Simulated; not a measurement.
## Molecular dynamics of GdB6

Input file:

```yaml
accuracy: low
crystal:
  lattice:
    - [0.0, 4.233822, 4.233822]
    - [4.233822, 0.0, 4.233822]
    - [4.233822, 4.233822, 0.0]
  atoms:
    - { symbol: Gd, position: [0.0, 0.0, 0.0] }
    - { symbol: B, position: [0.4005254, 0.0994746, 0.0994746] }
    - { symbol: B, position: [0.4005254, 0.4005254, 0.0994746] }
    - { symbol: B, position: [0.0994746, 0.0994746, 0.4005254] }
    - { symbol: B, position: [0.0994746, 0.4005254, 0.0994746] }
    - { symbol: B, position: [0.4005254, 0.0994746, 0.4005254] }
    - { symbol: B, position: [0.0994746, 0.4005254, 0.4005254] }
    - { symbol: Gd, position: [0.5, 0.5, 0.5] }
    - { symbol: B, position: [0.9005254, 0.5994746, 0.5994746] }
    - { symbol: B, position: [0.9005254, 0.9005254, 0.5994746] }
    - { symbol: B, position: [0.5994746, 0.5994746, 0.9005254] }
    - { symbol: B, position: [0.5994746, 0.9005254, 0.5994746] }
    - { symbol: B, position: [0.9005254, 0.5994746, 0.9005254] }
    - { symbol: B, position: [0.5994746, 0.9005254, 0.9005254] }
basis:
  ecutwfc: 420.0
kpoints:
  mp_grid: { grid: [2, 2, 2] }
hamiltonian:
  xc: pbe
  dispersion: d3bj
scf:
  occupations: { method: fermi_dirac, width: 0.17 }
  lower_state_search: "off"
md:
  timestep: 1
  n_steps: 250
  ensemble: nvt_langevin
  temperature: 2000.0
  initial_velocities: maxwell_boltzmann
  seed: 810822
  friction: 0.02
```

Command:

```bash
$ dft run input.yaml --threads 1 --pin off --max-ram 3072MiB --backend cpu --events-out ev --progress --plain --runs-dir out
```

It starts from an unrelaxed structure (largest force component 0.51 eV/Å).

Output, in part (step lines):

```
md step     0: t =     0.00 fs  T =  1857.1 K  F+E_penalty+E_count = -20532.88933393 eV  E_kin = 3.360760 eV  (14 SCF iters)
[... lines left out ...]
```

The steps, from the saved trajectory:

```tsv
time (fs)	T (K)	potential energy less start (eV)
0.0	1857	0.000
8.0	1175	1.649
16.0	1131	2.402
24.0	1984	2.247
32.0	1231	2.899
40.0	1576	2.310
48.0	1637	3.358
56.0	1860	3.925
64.0	2275	4.066
72.0	2275	3.696
80.0	2196	3.555
88.0	1731	4.450
96.0	2153	3.040
104.0	1863	3.733
112.0	2112	2.666
120.0	1709	3.637
128.0	1392	3.957
136.0	1413	3.686
144.0	2011	2.585
152.0	1729	2.549
160.0	1540	3.073
168.0	1651	3.103
176.0	1742	3.431
184.0	1913	3.248
192.0	1421	4.064
200.0	1583	3.101
208.0	1864	3.507
216.0	2035	3.483
224.0	2118	3.070
232.0	2081	2.926
240.0	1917	2.923
248.0	1622	3.657
```

The run went to its last step. The mean temperature of the second half is 11 % below the set value. A run of 0.25 ps of so small a system gives no equilibrium averages. Spin polarisation was left off. Limits of this set-up: coarse k mesh, magnetic elements without spin, low accuracy level.

Mean squared displacements from the first frame to the last, about the centre of mass: Gd 0.05 Å², B 0.05 Å².

Last frame:

```xyz
14
Lattice="0.0000 4.2338 4.2338 4.2338 0.0000 4.2338 4.2338 4.2338 0.0000" Properties=species:S:1:pos:R:3
Gd 0.029 -0.051 0.340
B 1.136 2.319 2.579
B 2.506 2.248 3.667
B 2.156 2.119 1.279
B 2.131 0.978 2.604
B 2.399 3.444 2.354
B 3.607 2.392 2.421
Gd 4.585 4.401 4.338
B 5.341 6.501 6.579
B 6.647 6.534 7.872
B 6.643 6.573 5.341
B 6.685 5.160 6.357
B 6.784 7.794 6.727
B 7.755 6.544 6.639
```

Time of the run: 6.8 min on 1 thread of AMD EPYC 9R45 (Zen 5), on a shared host, peak memory 0.53 GiB.
